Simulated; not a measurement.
## TaN under changes of volume

One of the cells (10.776 Å³/atom); the others are scaled copies at fixed shape and fractional positions:

```
CELL_PARAMETERS angstrom
2.93800 0.00000 0.00000
-1.46900 2.54438 0.00000
0.00000 0.00000 2.88300
ATOMIC_POSITIONS crystal
Ta 0.00000 0.00000 0.50000
N 0.66667 0.33333 0.00000
```

- Program: an electronic-structure code
- Functional: r2SCAN
- Potentials or basis: all-electron LAPW, scalar-relativistic
- Cutoff: 350 eV (chosen from the basis error)
- Basis error allowed: 0.001 eV/atom
- k mesh: 10 × 10 × 9
- Occupations: fermi-dirac, width 0.05 eV
- Spin: no spin polarisation

```csv
volume (Å³/atom),energy over the lowest point (meV/atom),pressure (GPa)
10.129,?,?
10.345,20.20,15.7
10.560,4.77,7.4
10.776,0.00,-0.1
10.991,4.84,-6.9
11.207,18.32,-13.0
11.422,39.56,-18.5
```

Q: What does the run at 10.129 Å³/atom give?

A: Energy over the lowest point 47.49 meV/atom; pressure 25.0 GPa.

Worked out: A Birch-Murnaghan fit of order 3 (a polynomial in V^(-2/3)) to the other rows has its minimum at 10.77 Å³/atom with B0 = V·E''(V) = 357 GPa and B' = 4.3 at fixed shape and positions, which overstates the stiffness. It gives 47.60 meV/atom at 10.129 Å³/atom, against the run's 47.49, and -dE/dV = 25.1 GPa, against 25.0.

Energies are extrapolated to zero smearing.

Run times: 7 timed runs behind this (r2SCAN single point; inputs of 2 atoms) needed 33 to 36 s of wall time each (median 35 s), on one thread of Arm Neoverse V2. Launch command: `dft run input.yaml --threads 1 --pin off --max-ram 3072MiB --backend cpu --events-out ev --progress --plain --runs-dir out`. The hosts were shared with other jobs. The program was a development build.
